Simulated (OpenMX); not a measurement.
Write the native input for OpenMX 3.8.5 that does the following.

```
Task                : single point
Functional          : PBE
Potentials or basis : OpenMX 2013 PBE set, P7.0-s2p2d1f1, Al7.0-s2p2d1, grid cutoff 260 Ry
k mesh              : 3 × 3 × 3
Occupations         : fermi-dirac, width 0.05 eV
Spin                : no spin polarisation
Mixing scheme       : rmm-diisk
SCF threshold       : 1e-08 Ha
Solver              : band
Max SCF cycles      : 100
```

The system is AlP.

```xyz
2
Lattice="0.0000 2.7255 2.7255 2.7255 0.0000 2.7255 2.7255 2.7255 0.0000" Properties=species:S:1:pos:R:3 pbc="T T T"
P     4.0325    4.0841    4.1323
Al   -0.0280    0.0065   -0.0133
```

The cell isn't the ideal one: atoms moved at random, drawn with an rms of 0.05 Å.

These files were run (other wordings do the same):

AlP.dat

```
System.CurrrentDirectory             ./
System.Name                          AlP
DATA.PATH                            ./DFT_DATA13
level.of.stdout                      1
level.of.fileout                     0
Species.Number                       2
<Definition.of.Atomic.Species
  P   P7.0-s2p2d1f1          P_PBE13
  Al  Al7.0-s2p2d1           Al_PBE13
Definition.of.Atomic.Species>

Atoms.Number                         2
Atoms.SpeciesAndCoordinates.Unit     FRAC
<Atoms.SpeciesAndCoordinates
    1  P     0.7675500000    0.7486220000    0.7309210000   2.500  2.500
    2  Al    0.0038790000   -0.0087620000   -0.0015100000   1.500  1.500
Atoms.SpeciesAndCoordinates>

Atoms.UnitVectors.Unit               Ang
<Atoms.UnitVectors
     0.0000000000    2.7255000000    2.7255000000
     2.7255000000    0.0000000000    2.7255000000
     2.7255000000    2.7255000000    0.0000000000
Atoms.UnitVectors>

scf.XcType                           GGA-PBE
scf.SpinPolarization                 off
scf.ElectronicTemperature            580.226
scf.energycutoff                     260.0
scf.maxIter                          100
scf.EigenvalueSolver                 band
scf.Kgrid                            3 3 3
scf.Mixing.Type                      rmm-diisk
scf.Init.Mixing.Weight               0.05
scf.Min.Mixing.Weight                0.001
scf.Max.Mixing.Weight                0.3
scf.Mixing.History                   25
scf.Mixing.StartPulay                8
scf.criterion                        1.0e-8
scf.stress.tensor                    on
MD.Type                              nomd
```

Potentials or basis: OpenMX 2013 PBE set, P7.0-s2p2d1f1, Al7.0-s2p2d1, grid cutoff 260 Ry.

Run with:

```sh
$ openmx AlP.dat -nt 1 > AlP.std
```

It gave:

```
Pressure               : 4.9 GPa
Largest force          : 0.739 eV/Å
Band gap on the k mesh : 2.04 eV, indirect (least direct gap 3.32 eV)
Mulliken charges       : P -0.67; Al +0.67 e
```

Caveat: the k mesh is coarse (spacing up to 0.67 Å⁻¹), so the values aren't converged; Mulliken charges move with the basis; an odd mesh through Γ misses points on the zone boundary, where band edges often lie; the basis of atomic orbitals isn't converged, which shifts pressures, moduli and gaps.

Wall time 30 s on 1 thread of Arm Neoverse V2 (shared host), peak memory 0.36 GiB.
